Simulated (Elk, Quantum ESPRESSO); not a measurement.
This is a calculation of Au for Elk 11.2.3 (patched build). Atoms were shifted at random by some hundredths of an Å from the given cell, which wasn't relaxed again for these runs. This isn't the form of Au at room conditions, which is fcc.

Contents of elk.in:

```
tasks
  0

xctype
  22

rgkmax
  10.0

gmaxvr
  20.0

lmaxapw
  10

lmaxo
  10

nrmtscf
  1.5

nxlo
  2

lorbcnd
  .true.

nempty
  8

epspot
  1e-06

epsengy
  1e-05

maxscl
  120

stype
  3

swidth
  0.001837466

tforce
  .true.

sppath
  './'

avec
  5.48020576141 0.00000000000 0.00000000000
  -2.74010288071 4.74599740740 0.00000000000
  0.00000000000 0.00000000000 9.22186348817

atoms
  1
  'Au.in'
  2
  0.6881910000 0.3520320000 0.2512180000   0.000 0.000 0.000
  0.3221800000 0.6632650000 0.7544700000   0.000 0.000 0.000

ngridk
  11 11 6
```

File Au.in:

```
 'Au'                                       : spsymb
 'gold'                                     : spname
  -79.0000                                  : spzn
   359048.0562                              : spmass
  0.225018E-06    2.5700    44.0868    700    : rminsp, rmt, rmaxsp, nrmt
  22                                        : nstsp
   1   0   1   2.00000  T                   : nsp, lsp, ksp, occsp, spcore
   2   0   1   2.00000  T
   2   1   1   2.00000  T
   2   1   2   4.00000  T
   3   0   1   2.00000  T
   3   1   1   2.00000  T
   3   1   2   4.00000  T
   3   2   2   4.00000  T
   3   2   3   6.00000  T
   4   0   1   2.00000  T
   4   1   1   2.00000  T
   4   1   2   4.00000  T
   4   2   2   4.00000  T
   4   2   3   6.00000  T
   4   3   3   6.00000  F
   4   3   4   8.00000  F
   5   0   1   2.00000  T
   5   1   1   2.00000  F
   5   1   2   4.00000  F
   5   2   2   4.00000  F
   5   2   3   6.00000  F
   6   0   1   1.00000  F
   1                                        : apword
    0.1500   0  F                           : apwe0, apwdm, apwve
   0                                        : nlx
   7                                        : nlorb
   0   2                                    : lorbl, lorbord
    0.1500   0  F                           : lorbe0, lorbdm, lorbve
    0.1500   1  F
   1   2                                    : lorbl, lorbord
    0.1500   0  F                           : lorbe0, lorbdm, lorbve
    0.1500   1  F
   2   2                                    : lorbl, lorbord
    0.1500   0  F                           : lorbe0, lorbdm, lorbve
    0.1500   1  F
   3   2                                    : lorbl, lorbord
    0.1500   0  F                           : lorbe0, lorbdm, lorbve
    0.1500   1  F
   3   2                                    : lorbl, lorbord
    0.1500   0  F                           : lorbe0, lorbdm, lorbve
   -2.9275   0  T
   1   2                                    : lorbl, lorbord
    0.1500   0  F                           : lorbe0, lorbdm, lorbve
   -2.0422   0  T
   2   2                                    : lorbl, lorbord
    0.1500   0  F                           : lorbe0, lorbdm, lorbve
   -0.2406   0  T
```

Potentials or basis: APW+lo converged.

The run is started by

```bash
$ OMP_NUM_THREADS=2 elk
```

**Question.** Set up the same calculation for Quantum ESPRESSO 7.5. Potentials or basis there: GBRV 1.5 PBEsol, cutoff 612 eV.

**Answer.** As run (cutoffs and basis follow the program's own potentials, and thresholds, step limits or extra output files can differ):

The input pw.in:

```
&CONTROL
  calculation = 'scf'
  prefix = 'pwscf'
  outdir = './tmp'
  pseudo_dir = './pseudo'
  tprnfor = .true.
  tstress = .true.
  disk_io = 'nowf'
/
&SYSTEM
  ibrav = 0
  nat = 2
  ntyp = 1
  ecutwfc = 45
  ecutrho = 360
  nbnd = 18
  occupations = 'smearing'
  smearing = 'fd'
  degauss = 0.00367493
/
&ELECTRONS
  conv_thr = 4d-10
  electron_maxstep = 120
  mixing_beta = 0.5
/
ATOMIC_SPECIES
Au   196.9666 au_pbesol_v1.uspp.F.UPF
CELL_PARAMETERS angstrom
   2.9000000000    0.0000000000    0.0000000000
  -1.4500000000    2.5114736710    0.0000000000
   0.0000000000    0.0000000000    4.8800000000
ATOMIC_POSITIONS crystal
Au     0.6881910000    0.3520320000    0.2512180000
Au     0.3221800000    0.6632650000    0.7544700000
K_POINTS automatic
11 11 6 0 0 0
```

Potentials or basis: GBRV 1.5 PBEsol.

Command:

```sh
$ OMP_NUM_THREADS=1 mpirun -n 2 pw.x -nk 2 -in pw.in > pw.out
```

Both were run:

|  | Elk | Quantum ESPRESSO |
| --- | --- | --- |
| Largest force | 0.091 eV/Å | 0.088 eV/Å |

Wall times with 2 atoms in the input: PBEsol single point in Quantum ESPRESSO, 67 s on 2 MPI ranks of Arm Neoverse V2. The hosts were shared with other jobs.
